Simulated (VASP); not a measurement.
## Cu3SbS4: single point with PBE+U

The system is Cu3SbS4.

```
CELL_PARAMETERS angstrom
-2.69555 2.69555 5.38165
2.69555 -2.69555 5.38165
2.69555 2.69555 -5.38165
ATOMIC_POSITIONS crystal
Sb 0.00000 0.00000 0.00000
Cu 0.50000 0.50000 0.00000
Cu 0.75000 0.25000 0.50000
Cu 0.25000 0.75000 0.50000
S 0.87469 0.38315 0.00000
S 0.12531 0.12531 0.50846
S 0.38315 0.87469 0.00000
S 0.61685 0.61685 0.49154
```

```yaml
Program: VASP 6.6.1
Task: single point
Functional: PBE
Potentials_or_basis: VASP PAW PBE potentials, release 64 (Sb, Cu, S)
Cutoff: 520 eV
k_mesh: 5 × 5 × 5
Occupations: fermi-dirac, width 0.05 eV
Spin: no spin polarisation
Hubbard_terms: Cu d U = 5 eV
Further_INCAR_settings: ALGO = Fast; EDIFF = 1e-06; NBANDS = 41
```

```yaml
Pressure: 1.0 GPa
Largest_force: 0.422 eV/Å
Band_gap_on_the_k_mesh: 0.23 eV, direct
```

Forces in eV/Å, atoms in the order of the input:
```
Sb   0.000  0.000  0.000
Cu   0.000  0.000  0.000
Cu   0.000  0.000  0.000
Cu   0.000  0.000  0.000
S    0.239 -0.239  0.253
S    0.239  0.239 -0.253
S   -0.239  0.239  0.253
S   -0.239 -0.239 -0.253
```

Levels at points of the mesh, in eV from the valence-band top:
```tsv
k point	band 28	band 29	band 30	band 31	band 32	band 33	band 34	band 35
(0.00, 0.00, 0.00)	-1.83	-0.01	0.00	0.00	0.23	1.86	3.29	3.29
```

Eigenvalues of the final occupation matrices:
```csv
site,spin,trace,eigenvalues
site 2 d,1,4.72,0.93 0.95 0.95 0.95 0.95
site 2 d,2,4.72,0.93 0.95 0.95 0.95 0.95
site 3 d,1,4.72,0.93 0.95 0.95 0.95 0.95
site 3 d,2,4.72,0.93 0.95 0.95 0.95 0.95
site 4 d,1,4.72,0.93 0.95 0.95 0.95 0.95
site 4 d,2,4.72,0.93 0.95 0.95 0.95 0.95
```

Run time: 3 min on 1 thread of Intel(R) Xeon(R) 6975P-C (Granite Rapids), with other jobs on the host, peak memory 0.4 GiB.

Caveat: spin-orbit coupling is left out, which moves the levels of the heavy elements; an odd mesh through Γ misses points on the zone boundary, where band edges often lie.
